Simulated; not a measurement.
## Te2Au: the effect of functional

Crystal: Te2Au.

```
Au Te
1.0
     3.59735   -2.20730    0.00000
     3.59735    2.20730    0.00000
    -0.00336    0.00000    5.07030
Au Te
1 2
Direct
  0.00000 0.00000 0.00000
  0.31065 0.31065 0.71167
  0.68935 0.68935 0.28833
```

Alike in all runs:

| Item | Value |
| --- | --- |
| Program | unnamed code |
| Task | band structure |
| Potentials or basis | all-electron LAPW, scalar-relativistic |
| Cutoff | 268 eV (chosen from the basis error) |
| Basis error allowed | 0.002 eV/atom |
| k mesh | 7 × 7 × 5 |
| Occupations | fermi-dirac, width 0.05 eV |
| Spin | no spin polarisation |

```csv
functional,pressure (GPa),largest force (eV/Å)
PBEsol,?,?
LDA,-4.1,0.07
r2SCAN,0.1,0.13
```

Problem. What does the run with functional PBEsol give?

Solution. Pressure -2.4 GPa; largest force 0.13 eV/Å.

Time and hardware: 3 timed runs behind this (inputs of 3 atoms) needed 38 to 48 s of wall time each, on 2 threads of Arm Neoverse V2. The hosts were shared, so the times are rough. The program was a development build.
